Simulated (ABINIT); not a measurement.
A calculation with ABINIT 10.8.3 (patched build) of RbMgF3 (ASE script, structure typed inline):

Contents of run.py:

```python
import json, os
import numpy as np
from ase.units import GPa
from ase.calculators.abinit import Abinit, AbinitProfile
from ase import Atoms

atoms = Atoms(['Rb', 'Mg', 'F', 'F', 'F'],
              cell=[[4.056934, 0.0, 0.0], [0.0, 4.056934, 0.0], [0.0, 0.0, 4.056934]],
              scaled_positions=[[0.0, 0.0, 0.0], [0.5, 0.5, 0.5], [0.5, 0.5, 0.0], [0.5, 0.0, 0.5], [0.0, 0.5, 0.5]],
              pbc=True)

profile = AbinitProfile(command='abinit', pp_paths=[os.path.abspath('pseudos')])
params = dict(
    pps='pawxml', xc='PBE',
    ecut=625.8619,
    pawecutdg=1224.5124,
    kptopt=1,
    ngkpt=[7, 7, 7],
    nshiftk=1,
    shiftk=[0.0, 0.0, 0.0],
    ixc=11,
    nband=24,
    occopt=3,
    tsmear=0.05,
    nstep=100,
    tolvrs=1e-09,
    prtwf=0,
    prtden=0,
)

atoms.calc = Abinit(profile=profile, directory='run', **params)
energy = atoms.get_potential_energy()
forces = atoms.get_forces()
stress = atoms.get_stress()
print(f'energy {energy:.6f} eV')
print('forces (eV/A)')
print(np.round(forces, 5))
print('stress (GPa, Voigt, tension positive)', np.round(stress / GPa, 4))
json.dump(dict(energy=energy, forces=forces.tolist(), stress=stress.tolist(), cell=atoms.cell.tolist(), frac=atoms.get_scaled_positions(wrap=False).tolist()), open('results.json', 'w'))
```

Potentials or basis: JTH PAW PBE v2.0.

Launch:

```sh
$ python run.py
```

The cell comes from a database or a generator and needn't be the stable form of this composition.

Q: Write the same calculation in another form: native input, structure typed inline.

A: As run:

The input run.abi:

```
# Pseudopotentials
pp_dirpath "./"
pseudos "Rb.GGA_PBE-JTH.xml, Mg.GGA_PBE-JTH.xml, F.GGA_PBE-JTH.xml"

# Structure
acell 3*1.0 Angstrom
rprim
     4.0569340000     0.0000000000     0.0000000000
     0.0000000000     4.0569340000     0.0000000000
     0.0000000000     0.0000000000     4.0569340000
ntypat 3
znucl 37 12 9
natom 5
typat 1 2 3 3 3
xred
     0.0000000000     0.0000000000     0.0000000000
     0.5000000000     0.5000000000     0.5000000000
     0.5000000000     0.5000000000     0.0000000000
     0.5000000000     0.0000000000     0.5000000000
     0.0000000000     0.5000000000     0.5000000000

# Plane-wave basis
ecut 23.0
pawecutdg 45.0

# k points
kptopt 1
ngkpt 7 7 7
nshiftk 1
shiftk 0.0 0.0 0.0

# Exchange and correlation
ixc 11

# Bands and occupations
nband 24
occopt 3
tsmear 0.05 eV

# SCF cycle
nstep 100
tolvrs 1.0e-9

# Output
iomode 3
prtwf 0
prtden 0
prteig 0
prtebands 0
```

Potentials or basis: JTH PAW PBE v2.0.

Run with:

```bash
$ abinit run.abi > log 2>&1
```

Both were run:

|  | ASE script, structure typed inline | native input, structure typed inline |
| --- | --- | --- |
| Pressure | 4.1 GPa | 4.1 GPa |
| Band gap on the k mesh | 7.36 eV, indirect (least direct gap 7.50 eV) | 7.36 eV, indirect (least direct gap 7.50 eV) |
| Valence electrons inside the program's atomic spheres | Rb 6.94; Mg 8.23; F 5.73 | Rb 6.94; Mg 8.23; F 5.73 |

Keys that steer only the numerical path or the files written may differ.

Caveat: an odd mesh through Γ misses points on the zone boundary, where band edges often lie.

Cost: of two timed runs behind this (PBE single point; inputs of 5 atoms), the shorter took 45 s of wall time and the longer 46 s, on one thread of Arm Neoverse V1. The hosts were shared, so the times are rough.
